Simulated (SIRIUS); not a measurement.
# B2W (P6/mmm) in SIRIUS: equation of state

How stiff is B2W in PBE, and what volume does it want? The cell is scaled to several volumes.

Everything below comes from runs of SIRIUS 7.12.0. Logs are shortened: lines on timing, memory, paths and dates and some standing lists are left out, and cuts for length are marked. The log counts tension as positive stress, the text compression.

**1. Starting point**

Symmetry: P6/mmm, No. 191, hexagonal system. The conventional cell has a = 3.020 Å, b = 3.020 Å, c = 3.050 Å, α = 90.00°, β = 90.00°, γ = 120.00°. W (site symmetry 6/mmm) is surrounded by 12 B at 2.32 Å. Around B (site symmetry -6m2) lie 3 B at 1.74 Å.

**2. Equation of state, PBE, 7.55 Å³/atom (volume scaled by 0.94)**

The input, sirius.json:

```json
{
  "control": {
    "processing_unit": "cpu",
    "std_evp_solver_name": "lapack",
    "gen_evp_solver_name": "lapack",
    "verbosity": 2,
    "print_forces": false,
    "ortho_rf": true,
    "use_second_variation": true,
    "rmt_max": 3.0,
    "num_bands_to_print": 24,
    "save_wf": true
  },
  "parameters": {
    "electronic_structure_method": "full_potential_lapwlo",
    "xc_functionals": ["XC_GGA_X_PBE", "XC_GGA_C_PBE"],
    "core_relativity": "dirac",
    "valence_relativity": "iora",
    "num_fv_states": 29,
    "smearing": "fermi_dirac",
    "smearing_width": 0.0018374661,
    "pw_cutoff": 21,
    "gk_cutoff": 4.11,
    "lmax_apw": 11,
    "lmax_rho": 8,
    "lmax_pot": 8,
    "num_mag_dims": 0,
    "auto_rmt": 0,
    "ngridk": [10, 10, 9],
    "shiftk": [0, 0, 0],
    "num_dft_iter": 80,
    "energy_tol": 1e-07,
    "density_tol": 1e-05,
    "use_symmetry": true
  },
  "settings": {"tol_ne": 1e-10},
  "iterative_solver": {"type": "exact"},
  "mixer": {"type": "anderson", "beta": 0.5, "max_history": 8},
  "unit_cell": {
    "lattice_vectors": [[5.5904713721, 0.0, 0.0], [-2.7952356861, 4.8414902273, 0.0], [0.0, 0.0, 5.646005856]],
    "atom_types": ["B", "W"],
    "atom_files": {"B": "B.json", "W": "W.json"},
    "atoms": {"B": [[0.6666666667, 0.3333333333, 0.5], [0.3333333333, 0.6666666667, 0.5]], "W": [[0.0, 0.0, 0.0]]}
  }
}
```

The input, B.json:

```json
{
  "name": "boron",
  "symbol": "B",
  "number": 5,
  "mass": 10.811,
  "rmin": 1e-06,
  "rmt": 1.58,
  "nrmt": 800,
  "rinf": 17.81,
  "core": "",
  "valence": [
    {"basis": [{"enu": 0.45, "dme": 0, "n": 0, "auto": 0}, {"enu": 0.45, "dme": 1, "n": 0, "auto": 0}]},
    {"l": 0, "n": 1, "basis": [{"enu": 0.4959, "dme": 0, "n": 0, "auto": 0}]},
    {"l": 1, "n": 2, "basis": [{"enu": 0.55, "dme": 0, "n": 0, "auto": 0}]},
    {"l": 2, "n": 3, "basis": [{"enu": 0.55, "dme": 0, "n": 0, "auto": 0}]},
    {"l": 3, "n": 4, "basis": [{"enu": 0.55, "dme": 0, "n": 0, "auto": 0}]}
  ],
  "lo": [
    {
      "l": 0,
      "basis": [{"enu": 0.4959, "dme": 0, "n": 0, "auto": 0}, {"enu": 0.4959, "dme": 1, "n": 0, "auto": 0}]
    },
    {
      "l": 0,
      "basis": [{"enu": 0.4959, "dme": 1, "n": 0, "auto": 0}, {"enu": 0.4959, "dme": 2, "n": 0, "auto": 0}]
    },
    {
      "l": 0,
      "basis": [{"enu": -5.8764, "dme": 0, "n": 1, "auto": 1}, {"enu": -5.8764, "dme": 1, "n": 1, "auto": 1}]
    },
    {
      "l": 0,
      "basis": [{"enu": 0.4959, "dme": 0, "n": 0, "auto": 0}, {"enu": 5.3028, "dme": 0, "n": 0, "auto": 0}]
    },
    {"l": 1, "basis": [{"enu": 0.55, "dme": 0, "n": 0, "auto": 0}, {"enu": 0.55, "dme": 1, "n": 0, "auto": 0}]},
    {"l": 1, "basis": [{"enu": 0.55, "dme": 1, "n": 0, "auto": 0}, {"enu": 0.55, "dme": 2, "n": 0, "auto": 0}]},
    {"l": 1, "basis": [{"enu": 0.55, "dme": 0, "n": 0, "auto": 0}, {"enu": 6.078, "dme": 0, "n": 0, "auto": 0}]},
    {"l": 2, "basis": [{"enu": 0.55, "dme": 0, "n": 0, "auto": 0}, {"enu": 0.55, "dme": 1, "n": 0, "auto": 0}]},
    {"l": 2, "basis": [{"enu": 0.55, "dme": 1, "n": 0, "auto": 0}, {"enu": 0.55, "dme": 2, "n": 0, "auto": 0}]},
    {"l": 2, "basis": [{"enu": 0.55, "dme": 0, "n": 0, "auto": 0}, {"enu": 6.799, "dme": 0, "n": 0, "auto": 0}]},
    {"l": 3, "basis": [{"enu": 0.55, "dme": 0, "n": 0, "auto": 0}, {"enu": 0.55, "dme": 1, "n": 0, "auto": 0}]}
  ],
  "free_atom": [... radial grid and density of the free atom, the start of the SCF ...]
}
```

The input, W.json:

```json
{
  "name": "tungsten",
  "symbol": "W",
  "number": 74,
  "mass": 183.84,
  "rmin": 1e-06,
  "rmt": 2.4,
  "nrmt": 800,
  "rinf": 14.93,
  "core": "1s2s2p3s3p3d4s4p4d",
  "valence": [
    {"basis": [{"enu": 0.45, "dme": 0, "n": 0, "auto": 0}, {"enu": 0.45, "dme": 1, "n": 0, "auto": 0}]},
    {"l": 0, "n": 1, "basis": [{"enu": 0.55, "dme": 0, "n": 0, "auto": 0}]},
    {"l": 1, "n": 2, "basis": [{"enu": 0.55, "dme": 0, "n": 0, "auto": 0}]},
    {"l": 2, "n": 3, "basis": [{"enu": 0.55, "dme": 0, "n": 0, "auto": 0}]},
    {"l": 3, "n": 4, "basis": [{"enu": 0.55, "dme": 0, "n": 0, "auto": 0}]},
    {"l": 4, "n": 5, "basis": [{"enu": 0.55, "dme": 0, "n": 0, "auto": 0}]}
  ],
  "lo": [
    {"l": 0, "basis": [{"enu": 0.55, "dme": 0, "n": 0, "auto": 0}, {"enu": 0.55, "dme": 1, "n": 0, "auto": 0}]},
    {
      "l": 0,
      "basis": [{"enu": -2.1775, "dme": 0, "n": 5, "auto": 1}, {"enu": -2.1775, "dme": 1, "n": 5, "auto": 1}]
    },
    {
      "l": 0,
      "basis": [{"enu": -2.1775, "dme": 1, "n": 5, "auto": 1}, {"enu": 0.55, "dme": 0, "n": 0, "auto": 0}]
    },
    {"l": 0, "basis": [{"enu": 0.55, "dme": 0, "n": 0, "auto": 0}, {"enu": 3.3278, "dme": 0, "n": 0, "auto": 0}]},
    {"l": 1, "basis": [{"enu": 0.55, "dme": 0, "n": 0, "auto": 0}, {"enu": 0.55, "dme": 1, "n": 0, "auto": 0}]},
    {
      "l": 1,
      "basis": [{"enu": -0.8674, "dme": 0, "n": 5, "auto": 1}, {"enu": -0.8674, "dme": 1, "n": 5, "auto": 1}]
    },
    {
      "l": 1,
      "basis": [{"enu": -0.8674, "dme": 1, "n": 5, "auto": 1}, {"enu": 0.55, "dme": 0, "n": 0, "auto": 0}]
    },
    {"l": 1, "basis": [{"enu": 0.55, "dme": 0, "n": 0, "auto": 0}, {"enu": 3.7444, "dme": 0, "n": 0, "auto": 0}]},
    {"l": 2, "basis": [{"enu": 0.55, "dme": 0, "n": 0, "auto": 0}, {"enu": 0.55, "dme": 1, "n": 0, "auto": 0}]},
    {"l": 2, "basis": [{"enu": 0.55, "dme": 1, "n": 0, "auto": 0}, {"enu": 0.55, "dme": 2, "n": 0, "auto": 0}]},
    {"l": 2, "basis": [{"enu": 0.55, "dme": 0, "n": 0, "auto": 0}, {"enu": 3.2583, "dme": 0, "n": 0, "auto": 0}]},
    {"l": 3, "basis": [{"enu": 0.55, "dme": 0, "n": 0, "auto": 0}, {"enu": 0.55, "dme": 1, "n": 0, "auto": 0}]},
    {
      "l": 3,
      "basis": [{"enu": -0.5162, "dme": 0, "n": 4, "auto": 1}, {"enu": -0.5162, "dme": 1, "n": 4, "auto": 1}]
    },
    {
      "l": 3,
      "basis": [{"enu": -0.5162, "dme": 1, "n": 4, "auto": 1}, {"enu": 0.55, "dme": 0, "n": 0, "auto": 0}]
    },
    {"l": 3, "basis": [{"enu": 0.55, "dme": 0, "n": 0, "auto": 0}, {"enu": 4.5778, "dme": 0, "n": 0, "auto": 0}]},
    {"l": 4, "basis": [{"enu": 0.55, "dme": 0, "n": 0, "auto": 0}, {"enu": 0.55, "dme": 1, "n": 0, "auto": 0}]},
    {"l": 4, "basis": [{"enu": 0.55, "dme": 0, "n": 0, "auto": 0}, {"enu": 3.8833, "dme": 0, "n": 0, "auto": 0}]}
  ],
  "free_atom": [... radial grid and density of the free atom, the start of the SCF ...]
}
```

The input, sirius_start.json:

```json
{
  "control": {
    "processing_unit": "cpu",
    "std_evp_solver_name": "lapack",
    "gen_evp_solver_name": "lapack",
    "verbosity": 1,
    "print_forces": false,
    "ortho_rf": true,
    "use_second_variation": true,
    "rmt_max": 3.0,
    "num_bands_to_print": 24,
    "save_wf": false
  },
  "parameters": {
    "electronic_structure_method": "full_potential_lapwlo",
    "xc_functionals": ["XC_LDA_X", "XC_LDA_C_PW"],
    "core_relativity": "dirac",
    "valence_relativity": "iora",
    "num_fv_states": 29,
    "smearing": "fermi_dirac",
    "smearing_width": 0.0055123983,
    "pw_cutoff": 21,
    "gk_cutoff": 3.29,
    "lmax_apw": 11,
    "lmax_rho": 8,
    "lmax_pot": 8,
    "num_mag_dims": 0,
    "auto_rmt": 0,
    "ngridk": [4, 4, 4],
    "shiftk": [0, 0, 0],
    "num_dft_iter": 30,
    "energy_tol": 0.01,
    "density_tol": 0.05,
    "use_symmetry": true
  },
  "settings": {"tol_ne": 1e-10},
  "iterative_solver": {"type": "exact"},
  "mixer": {"type": "anderson", "beta": 0.5, "max_history": 8},
  "unit_cell": {
    "lattice_vectors": [[5.5904713721, 0.0, 0.0], [-2.7952356861, 4.8414902273, 0.0], [0.0, 0.0, 5.646005856]],
    "atom_types": ["B", "W"],
    "atom_files": {"B": "B.json", "W": "W.json"},
    "atoms": {"B": [[0.6666666667, 0.3333333333, 0.5], [0.3333333333, 0.6666666667, 0.5]], "W": [[0.0, 0.0, 0.0]]}
  }
}
```

Potentials or basis: all-electron FP-LAPW, apw+lo standard.

The run is started by

```
OMP_NUM_THREADS=1 sirius.scf --input=sirius_start.json --output=start.json
OMP_NUM_THREADS=1 sirius.scf --input=sirius.json --output=output.json --task=1
```

Standard output:

```text
[info] SIRIUS version : 7.12.0
[info] number of MPI ranks           : 1
[info] MPI grid                      : 1 1
[info] maximum number of OMP threads : 1
[fft] FFT context for density and potential
[fft] =====================================
[fft]   plane wave cutoff                     : 21
[fft]   grid size                             : 40 40 40   total : 64000
[fft]   grid limits                           : -19 20   -19 20   -19 20
[fft]   number of G-vectors within the cutoff : 23899
[fft]   number of G-shells                    : 1239
[fft] FFT context for coarse grid
[fft] =====================================
[fft]   plane wave cutoff                     : 8.22
[fft]   grid size                             : 18 18 18   total : 5832
[fft]   grid limits                           : -8 9   -8 9   -8 9
[fft]   number of G-vectors within the cutoff : 1509
[fft]   number of G-shells                    : 105
[unit cell] lattice vectors
[unit cell]   a1 :       5.5904713721      0.0000000000      0.0000000000
[unit cell]   a2 :      -2.7952356861      4.8414902273      0.0000000000
[unit cell]   a3 :       0.0000000000      0.0000000000      5.6460058560
[unit cell] reciprocal lattice vectors
[unit cell]   b1 :       1.1239097545      0.6488895993     -0.0000000000
[unit cell]   b2 :       0.0000000000      1.2977791986      0.0000000000
[unit cell]   b3 :       0.0000000000     -0.0000000000      1.1128549044
[unit cell] unit cell volume :       152.81599435 [a.u.^3]
[unit cell] 1/sqrt(omega)    :         0.08089387
[unit cell] MT volume        :        90.94962673 (59.52%)
[unit cell] IT volume        :        61.86636762 (40.48%)
[unit cell] number of atom types : 2
[unit cell] type id : 0 symbol :  B mt_radius :   1.580000 num_atoms : 2
[unit cell] type id : 1 symbol :  W mt_radius :   2.400000 num_atoms : 1
[unit cell] total number of atoms : 3
[unit cell] number of symmetry classes : 2
[... 418 lines left out ...]
[diagonalize] ik:   66   -5.748682   -5.748226   -2.096952   -0.803708   -0.794796   -0.783268   -0.415544   -0.415327   -0.415160   -0.414985   -0.414933   -0.413978   -0.413955    0.171187    0.310253    0.352241    0.396456    0.435648    0.687255    0.736573    0.755754    0.837202    0.950224    0.964019
[diagonalize] ik:   67   -5.748595   -5.748314   -2.096589   -0.802509   -0.798067   -0.786515   -0.415488   -0.415240   -0.415213   -0.415007   -0.414951   -0.414173   -0.413776    0.178537    0.270735    0.372748    0.400794    0.433973    0.732392    0.765255    0.801568    0.871355    0.898679    0.942141
[diagonalize] ik:   68   -5.748540   -5.748367   -2.096450   -0.802047   -0.799197   -0.787859   -0.415477   -0.415218   -0.415165   -0.415048   -0.414962   -0.414241   -0.413705    0.183831    0.253967    0.372981    0.398935    0.451131    0.741162    0.794148    0.813634    0.854070    0.903273    0.908697
[diagonalize] ik:   69   -5.748507   -5.748400   -2.096397   -0.801873   -0.796580   -0.791522   -0.415384   -0.415177   -0.415174   -0.415082   -0.415026   -0.414310   -0.413683    0.196550    0.232005    0.380844    0.422339    0.430268    0.736440    0.818818    0.826720    0.843540    0.890751    0.896479
[generate_core_charge_density] atom class : 0
[generate_core_charge_density] atom class : 1
[generate_core_charge_density]   n,l,k : 1 0 1  energy :       -2549.67724660
[generate_core_charge_density]   n,l,k : 2 0 1  energy :        -439.11309220
[generate_core_charge_density]   n,l,k : 2 1 1  energy :        -419.83477792
[generate_core_charge_density]   n,l,k : 2 1 2  energy :        -370.11343724
[generate_core_charge_density]   n,l,k : 3 0 1  energy :        -100.51150580
[generate_core_charge_density]   n,l,k : 3 1 1  energy :         -91.93601709
[generate_core_charge_density]   n,l,k : 3 1 2  energy :         -81.18353758
[generate_core_charge_density]   n,l,k : 3 2 2  energy :         -66.76585891
[generate_core_charge_density]   n,l,k : 3 2 3  energy :         -64.42778651
[generate_core_charge_density]   n,l,k : 4 0 1  energy :         -20.09940347
[... 28 lines left out ...]
[find] valence_eval_sum               :     -32.45235041
[find] core_eval_sum                  :   -9868.72658430
[find] kinetic energy                 :   18264.70718612
[find] enuc                           :  -20282.02430811
[find] <rho|V^{XC}>                   :    -436.66143855
[find] <rho|E^{XC}>                   :    -333.88688926
[find] <mag|B^{XC}>                   :       0.00000000
[find] <rho|V^{H}>                    :  -27729.22468231
[find] smearing (-TS)                 :      -0.00031527
[find] SCF correction                 :       0.00002642
[find] Total energy                   :  -16215.81632598 (Ha),  -32431.63265196 (Ry)
[find] Free energy (E-TS)             :  -16215.81664125 (Ha),  -32431.63328251 (Ry)
[find] band gap (eV)                  :       0.00000000
[find] Efermi                         :       0.67986596
[find] iteration : 7, RMS (target) : 2.7314e-06 (1.0000e-05) , energy difference (target) : 1.0868e-08 (1.0000e-07)
[find] converged after 8 SCF iterations!
[find] Charges and magnetic moments
[find] --------------------------------------------------------------------------------
[find] atom      charge    core leakage
[find] --------------------------------------------------------------------------------
[find]    0    3.754458    0.000000e+00
[find]    1    3.754458    0.000000e+00
[find]    2   72.178686    2.307131e-06
[find] total core leakage    : 2.30713077e-06
[find] interstitial charge   : 4.312394
[find] total charge          : 83.999995
[find] Energy
[find] --------------------------------------------------------------------------------
[find] valence_eval_sum               :     -32.45235041
[find] core_eval_sum                  :   -9868.72658430
[find] kinetic energy                 :   18264.70718612
[find] enuc                           :  -20282.02430811
[find] <rho|V^{XC}>                   :    -436.66143855
[find] <rho|E^{XC}>                   :    -333.88688926
[find] <mag|B^{XC}>                   :       0.00000000
[find] <rho|V^{H}>                    :  -27729.22468231
[find] smearing (-TS)                 :      -0.00031527
[find] SCF correction                 :       0.00002642
[find] Total energy                   :  -16215.81632598 (Ha),  -32431.63265196 (Ry)
[find] Free energy (E-TS)             :  -16215.81664125 (Ha),  -32431.63328251 (Ry)
[find] band gap (eV)                  :       0.00000000
[find] Efermi                         :       0.67986596
```

Run time: 1.7 min. Hardware: 1 thread of Arm Neoverse V2, shared host; peak memory 0.6 GiB.

What came out:

| Quantity | Value |
| --- | --- |
| Free energy | -441254.8499 eV |
| Band gap on the k mesh | none (metal or under the smearing width) |
| All electrons inside the program's atomic spheres | W 72.18; B 3.75 (radii B 1.58, W 2.4 bohr) |

(Continued in part 2 of 4.)
